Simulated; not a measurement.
ZrPbO3:

```
Pb Zr O
1.0
     4.20893    0.00000    0.00000
     0.00000    4.20893    0.00000
     0.00000    0.00000    4.20893
Pb Zr O
1 1 3
Cartesian
  2.1045 2.1045 2.1045
  0.0000 0.0000 0.0000
  0.0000 2.1045 0.0000
  0.0000 0.0000 2.1045
  2.1045 0.0000 0.0000
```

The cell is a database's computed one.

```yaml
Program: an electronic-structure code
Task: single point
Functional: PBE
Potentials_or_basis: all-electron LAPW, scalar-relativistic
Cutoff: 343 eV (chosen from the basis error)
Basis_error_allowed: 0.001 eV/atom
k_mesh: 6 × 6 × 6
Occupations: fermi-dirac, width 0.05 eV
Spin: no spin polarisation
```

On this cell: pressure -2.4 GPa; largest force zero by symmetry; band gap on the k mesh 2.28 eV, indirect (least direct gap 2.42 eV).

The same run follows on a disturbed copy (atoms moved at random, drawn with an rms of 0.05 Å):

```
Pb Zr O
1.0
     4.20893    0.00000    0.00000
     0.00000    4.20893    0.00000
     0.00000    0.00000    4.20893
Pb Zr O
1 1 3
Direct
  0.49939 0.50042 0.50084
  0.99647 0.00462 0.00465
  0.99196 0.49880 0.00246
  0.01083 0.00919 0.48914
  0.50011 0.00322 0.00910
```

**Question.** What does the disturbed cell give?

**Answer.** The energy moves by +6.7 meV/atom; pressure -2.1 GPa; largest force 0.837 eV/Å; band gap on the k mesh 2.28 eV, indirect (least direct gap 2.43 eV).

Forces on the atoms (eV/Å):
```
Pb  -0.055 -0.058 -0.078
Zr   0.100 -0.163 -0.374
O    0.027  0.334 -0.181
O   -0.029 -0.065  0.834
O   -0.043 -0.048 -0.201
```

Stress tensor (GPa, compression positive):
```
-2.19 -0.02 -0.01
-0.02 -2.23 -0.04
-0.01 -0.04 -1.87
```

Caveats: spin-orbit coupling is left out, which as a rule narrows the gap of such compounds by several tenths of an eV.

A k mesh can miss the band edges.

Of two timed runs behind this (PBE single point; inputs of 5 atoms), the shorter needed 12 s of wall time and the longer 93 s, on 4 threads of Intel Xeon Platinum 8375C (Ice Lake). Launch command: `dft run input.yaml --threads 4 --pin off --max-ram 12288MiB --backend cpu --events-out ev --progress --plain --runs-dir out`. The hosts were shared, so the times are rough. The program was a development build.
